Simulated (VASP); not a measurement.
Wanted: the native input for a VASP 6.6.1 run.

```yaml
Task: relaxation of cell and atoms
Functional: PBE
Dispersion: D3(BJ)
Potentials_or_basis: VASP PAW PBE potentials, release 64 (Se, Ga_d)
Cutoff: 600 eV
k_mesh: 9 × 9 × 1
Occupations: gaussian, width 0.03 eV
Spin: no spin polarisation
Further_INCAR_settings: ALGO = Normal; EDIFF = 1e-07; IBRION = 2; EDIFFG = -0.005; NSW = 90; ISIF = 3
```

The structure of GaSe lies in POSCAR:

```
GaSe                                    
1.0
    3.7714749048      0.0000000000      0.0000000000
   -1.8857374574      3.2661930798      0.0000000000
    0.0000000000      0.0000000000     22.7448711600
  Se              Ga            
     2     2
Direct
     0.3333333300000021    0.6666666699999979    0.3941965661662561
     0.3333333300000021    0.6666666699999979    0.6058396588235258
     0.6666666699999979    0.3333333300000021    0.4462333955822657
     0.6666666699999979    0.3333333300000021    0.5537754494279583
```

One way to write it, as run:

INCAR

```
  PREC = Accurate
  ENCUT = 600
  EDIFF = 1E-7
  ISMEAR = 0
  SIGMA = 0.03
  LREAL = False
  LASPH = True
  NELM = 80
  ALGO = Normal
  ISIF = 3
  LWAVE = False
  LCHARG = False
  GGA = PE
  IVDW = 12
  IBRION = 2
  NSW = 90
  EDIFFG = -0.005
  LATTICE_CONSTRAINTS = .TRUE. .TRUE. .FALSE.
  KPAR = 2
```

KPOINTS

```
regular mesh
0
Gamma
  9 9 1
```

Potentials or basis: VASP PAW PBE potentials, release 64 (Se, Ga_d).

Run with:

```bash
$ cat potpaw_PBE.64/Se/POTCAR potpaw_PBE.64/Ga_d/POTCAR > POTCAR
$ mpirun -np 2 vasp_std > vasp.out
```

It gave:

```yaml
Relaxed_volume: 70.06 Å³/atom
Relaxed_cell: a = 3.772 Å, b = 3.772 Å, c = 22.745 Å, α = 90.00°, β = 90.00°, γ = 120.00°
Space_group_after_relaxing_to_0.05_Å: P-6m2 (No. 187)
Energy_gained_by_relaxing: 0.0 meV/atom
Ionic_steps: 2
Largest_force_after_relaxing: 0.004 eV/Å
Band_gap_on_the_k_mesh: 2.04 eV, indirect (least direct gap 2.14 eV)
Dispersion_energy_per_atom: -0.221 eV
```

Run time: 100 s on 2 MPI ranks on Intel(R) Xeon(R) Platinum 8375C CPU @ 2.90GHz (Ice Lake), on a shared host, peak memory 0.49 GiB a rank.
